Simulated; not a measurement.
**Field gradients of P2O5 from run to run**

Cell of run 1: a computed structure from the Materials Project (it need not be an observed phase), atoms as given.

```cif
data_P2O5
_symmetry_space_group_name_H-M 'R3c:H'
_symmetry_Int_Tables_number 161
_cell_length_a 10.2256
_cell_length_b 10.2256
_cell_length_c 13.4243
_cell_angle_alpha 90.000
_cell_angle_beta 90.000
_cell_angle_gamma 120.000
loop_
_atom_site_label
_atom_site_type_symbol
_atom_site_symmetry_multiplicity
_atom_site_Wyckoff_symbol
_atom_site_fract_x
_atom_site_fract_y
_atom_site_fract_z
P1 P 18 b 0.1841 0.6835 0.6275
P3 P 6 a 0.0000 0.0000 0.6316
O9 O 18 b 0.9833 0.1312 0.5791
O10 O 18 b 0.1322 0.1473 0.4282
O13 O 6 a 0.0000 0.0000 0.7384
O14 O 18 b 0.0593 0.6974 0.5920
```

One atom of each set is listed; the run and its k-mesh use a cell of 28 atoms with edges of 7.41, 7.41, 7.41 Å.

All runs are DFT with the program (plane waves and PAW, scalar-relativistic unless spin–orbit coupling is named, Γ-centred meshes, Fermi–Dirac smearing where given) in this cell.

Run 1: PBE, atoms as given; 420 eV, 4×4×4 k-points, smearing 0.02 eV.
Run 2: r2SCAN, atoms as given; 500 eV, 4×4×4 k-points, smearing 0.02 eV.
Run 3: PBE, gradients read without the response of the cores, atoms as given; 420 eV, 4×4×4 k-points, smearing 0.02 eV.

```
run   P1 V_zz (η)   P3 V_zz (η)   O9 V_zz (η)  O10 V_zz (η)  O13 V_zz (η)
  1  -8.37 (0.01)  -8.38 (0.00)  12.76 (0.62)  12.78 (0.63)   7.01 (0.00)
  2  -8.96 (0.01)  -8.99 (0.00)  13.05 (0.63)  13.07 (0.64)   7.06 (0.00)
  3             ?             ?             ?             ?             ?
```

V_zz in 10²¹ V/m²; 5 of the 6 sets of like atoms are followed.

Question: Estimate the row of run 3.

Answer: P1: -8.74 (0.01); P3: -8.77 (0.00); O9: 13.12 (0.62); O10: 13.14 (0.63); O13: 7.29 (0.00). It lies nearest to run 2, from whose tensors on these sites it differs by 0.23 at most (largest principal value of the difference, on P1). Taken one at a time, the functional (r2SCAN with its higher cutoff) moves the tensors on these sites by up to 0.61 (largest principal value of the change, on P3), the response of the cores by 0.38 (P3).

In runs 1, 2, 3 the atoms aren't at the calculated equilibrium (largest force 1.1, 0.29, 1.1 eV/Å). The cell isn't the equilibrium one in runs 1, 3 (calculated pressure 7, 7 GPa), and the entry's cell may itself be off.

Time and hardware: 3 timed runs behind this (inputs of 28 atoms) needed 87 s to 2.7 min of wall time each, on one thread of Arm Neoverse V2. Launch command: `dft run input.yaml --threads 1 --pin off --max-ram 2560MiB --backend cpu --events-out ev --progress --plain --runs-dir out`. The hosts were shared, so the times are rough. The program was a development build.
